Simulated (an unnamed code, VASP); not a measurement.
Two plane-wave programs on CsI

```
CELL_PARAMETERS angstrom
0.00000 3.90508 3.90508
3.90508 0.00000 3.90508
3.90508 3.90508 0.00000
ATOMIC_POSITIONS crystal
Cs 0.00000 0.00000 0.00000
I 0.50000 0.50000 0.50000
```

The cell comes from a database or a generator and needn't be the stable form of this composition.

Alike in both runs: task atomic charges; functional HSE03; k mesh 4 × 4 × 4; occupations gaussian, width 0.01 eV; no spin polarisation.

|  | VASP | unnamed code |
| --- | --- | --- |
| version | VASP 6.6.1 | unnamed code |
| potentials or method | VASP PAW PBE potentials, release 64 (Cs_sv, I) | unnamed-code PAW |
| plane-wave cutoff (eV) | 520 | 420 |
| valence electrons in the cell | 16 | 26 |

The unnamed code gave:

| Item | Value |
| --- | --- |
| gap on the k mesh at the Fermi level (eV) | 4.66 |
| least direct gap on the mesh (eV) | 4.66 |
| pressure (GPa) | 0.0 |

Estimate VASP's values.

gap on the k mesh at the Fermi level (eV): 4.64; least direct gap on the mesh (eV): 4.64; pressure (GPa): 0.0.

With one functional, cell and mesh, what is left measures potentials, basis and numerics. The two sets of potentials don't hold the same shells in valence.

Caveats: spin-orbit coupling is left out, which moves the levels of the heavy elements; the PAW data sets were made with another functional, which shifts forces and pressure a little (VASP); the PAW data sets come from PBE, with cores solved anew for the run's functional, which leaves a small shift of forces and pressure (unnamed code); the thresholds are loose for stress (unnamed code).

Time and hardware:

|  | VASP | unnamed code |
| --- | --- | --- |
| wall time | not given | 30 s |
| run on | 1 core | 2 threads |
| processor | Intel Xeon Platinum 8488C (Sapphire Rapids) | Intel Xeon Platinum 8375C (Ice Lake) |
| launch command | `mpirun -np 1 vasp_std > vasp.out` | `dft run input.yaml --threads 2 --pin off --max-ram 5632MiB --backend cpu --events-out ev --progress --plain --runs-dir out` |

Each time is that of a single run on a shared host, so it is rough. A run may also have computed things that aren't shown. The unnamed code was a development build.
